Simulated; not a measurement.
TlI: strain energy, fitted

TlI, Pm-3m, a = 4.064 Å. The structure is a COD entry; whether it is the stable form wasn't checked. The program: LDA, PAW, 420 eV, Γ-centred 8×8×8 mesh on 2 atoms, Gaussian smearing 0.02 eV; no spin polarisation. Series: uniaxial strain along a, with b, c and atoms relaxed; x is the strain in per cent. y is the free energy over the unstrained cell, V0 = 33.556 Å³/atom.

| x (%) | y (meV/atom) |
| --- | --- |
| -6.0 | ? |
| -4.0 | 6.28 |
| -2.0 | 1.48 |
| 0.0 | 0.00 |
| 2.0 | 1.42 |
| 4.0 | 5.49 |
| 6.0 | 12.00 |

Problem. Fit y = c2 x² + c3 x³ to the other rows, turn c2 into a modulus, and predict the missing energy.

Solution. Least squares on the rows shown. y = 0.3682 x² − 0.005860 x³. In eV per unit strain² c2 is 3.682; this is Young's modulus along the axis (E = ½ Y V0 ε²): 2 × 3.682 × 160.2 / (33.556) = 35 GPa. The unstrained cell keeps some stress along the strain, worth a slope of 0.03 meV/atom per %, which the form leaves out. At x = -6.0 the fit asked for gives 14.52 meV/atom. The run gave 14.93 meV/atom, so the fit is 0.41 meV/atom too low, 2.7 % of the span of the series, against an rms of 0.02 meV/atom on the fitted rows. The row lies outside the fitted range. With a term in x⁴ added, a fit to the same known rows predicts 14.67 meV/atom, which recovers part of the miss; the known rows don't hold the rest.

Spin–orbit coupling is left out, which can shift energies with elements as heavy as these.

Cost: 14 of the runs behind this (inputs of 2 atoms) needed 3.2 to 24 s of wall time each (median 12 s), on one thread of Arm Neoverse V1. Among them: LDA single point, 3.2 s; LDA cell relaxation (6 runs), 20 to 24 s each. This isn't a like-for-like benchmark. The hosts were shared, so the times are rough. The program was a development build.
